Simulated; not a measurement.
Energy ranking of Hf2Au structures

These are results of DFT PBE, scalar-relativistic, plane waves, PAW, not measurements. Settings: cutoff 420 eV, Γ-centred meshes no coarser than 0.19 Å⁻¹ for metals and 0.3 Å⁻¹ for insulators (2π included), Gaussian smearing.

These are static lattice energies at zero pressure. The comparison covers the computed candidates alone. For metals, differences of a few meV/atom aren't resolved. Spin–orbit coupling is left out. No run is spin-polarised.

```json
{"#": "1", "started from": "database cell", "space group": "I4/mmm (No. 139)", "atoms": "3", "V (Å³/atom)": "20.7", "ΔE (meV/atom)": "0", "gap on mesh (eV)": "0.00"}
{"#": "2", "started from": "anti-CaCl2 type, changed", "space group": "Fm-3m (No. 225)", "atoms": "3", "V (Å³/atom)": "23.5", "ΔE (meV/atom)": "474", "gap on mesh (eV)": "0.00"}
```

The lowest structure: Space group I4/mmm (No. 139), tetragonal, a = 3.250 Å, c = 11.735 Å. Around Hf lie 4 Au at 2.99 Å and 8 Hf at 3.08–3.25 Å; around Au lie 8 Hf at 2.99 Å and 4 Au at 3.25 Å. Its energy against the elements is -0.44 eV/atom. Formation energies are uncorrected and refer to the lowest elemental structures computed at the same level.

```cif
data_structure
_symmetry_space_group_name_H-M 'I4/mmm'
_symmetry_Int_Tables_number 139
_cell_length_a 3.2498
_cell_length_b 3.2498
_cell_length_c 11.7348
_cell_angle_alpha 90.000
_cell_angle_beta 90.000
_cell_angle_gamma 90.000
_cell_volume 123.94
loop_
_atom_site_label
_atom_site_type_symbol
_atom_site_symmetry_multiplicity
_atom_site_Wyckoff_symbol
_atom_site_fract_x
_atom_site_fract_y
_atom_site_fract_z
_atom_site_occupancy
Hf1 Hf 4 e 0.00000 0.00000 0.33757 1
Au1 Au 2 a 0.00000 0.00000 0.00000 1
```

The second: Space group Fm-3m (No. 225), cubic, a = 6.555 Å. Hf has 4 Au at 2.84 Å and 6 Hf at 3.28 Å; Au is coordinated by 8 Hf at 2.84 Å.

Timing: 7 of the runs behind this took 5.2 s to 15 min of wall time each (median 16 s), on 1 to 8 threads of various Arm Neoverse and Intel Xeon processors (where recorded). Launch command of the longest: `dft run input.yaml --threads 1 --pin off --max-ram 2560MiB --backend cpu --events-out ev --progress --plain --runs-dir out`. Some hosts were shared with other jobs. The program was a development build.
